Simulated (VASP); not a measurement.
Runs of VASP 6.6.1 on TlCu2S2 (Thalcusite). The structure is tetragonal, space group I4/mmm (No. 139). The conventional cell has a = 3.777 Å, b = 3.777 Å, c = 13.379 Å, α = 90.00°, β = 90.00°, γ = 90.00°. Tl (site symmetry 4/mmm) is surrounded by 8 S at 3.26 Å. Cu (site symmetry -4m2) is surrounded by 4 S at 2.39 Å and 4 Cu at 2.67 Å. Around S (site symmetry 4mm) lie 4 Cu at 2.39 Å. 

```csv
level,potentials or basis,cell,target pressure,gap on the mesh (eV),pressure (GPa),relaxed volume (Å³/atom)
LDA,"VASP PAW LDA potentials, release 64 (Tl_d, Cu, S)",relaxed to 5 GPa,5 GPa,none,5.0,-
LDA,"VASP PAW LDA potentials, release 64 (Tl_d, Cu, S)",relaxed,-,none,0.0,(a)
PBEsol+D3,"VASP PAW PBE potentials, release 64 (Tl_d, Cu, S)",relaxed,-,none,0.0,17.73
LDA,"VASP PAW LDA potentials, release 64 (Tl_d, Cu, S)",relaxed to 2 GPa,2 GPa,none,2.0,-
PBEsol+D3(BJ),"VASP PAW PBE potentials, release 64 (Tl_d, Cu, S)",relaxed,-,none,0.0,17.29
```

Alike in all rows: task relaxation of cell and atoms; no spin polarisation; k mesh 7 × 7 × 7; cutoff (eV) 600; smearing fermi-dirac 0.05 eV.

Q: Estimate the missing entries.

A: (a) 17.61.

Caveats: the run has no spin polarisation; the cell is relaxed towards a set pressure, so the enthalpy falls and the energy may rise (some runs); the PAW data sets were made with another functional, which shifts forces and pressure a little (some runs); pairwise dispersion overbinds metals, which lowers pressure and volume (some runs).

A k mesh can miss the band edges, and the runs leave out spin-orbit coupling on Tl.

A gap of «none» marks a metal or a gap under the smearing width.

Wall times with 5 atoms in the input: LDA cell relaxation (3 runs), 42 to 65 min each; PBEsol+D3(BJ) cell relaxation, 50 min; PBEsol+D3 cell relaxation, 66 min. They ran on one MPI rank of Intel Xeon Platinum 8375C (Ice Lake). Launch command: `mpirun -np 1 vasp_std > vasp.out`. This isn't a like-for-like benchmark. The hosts were shared with other jobs, which can slow a run.
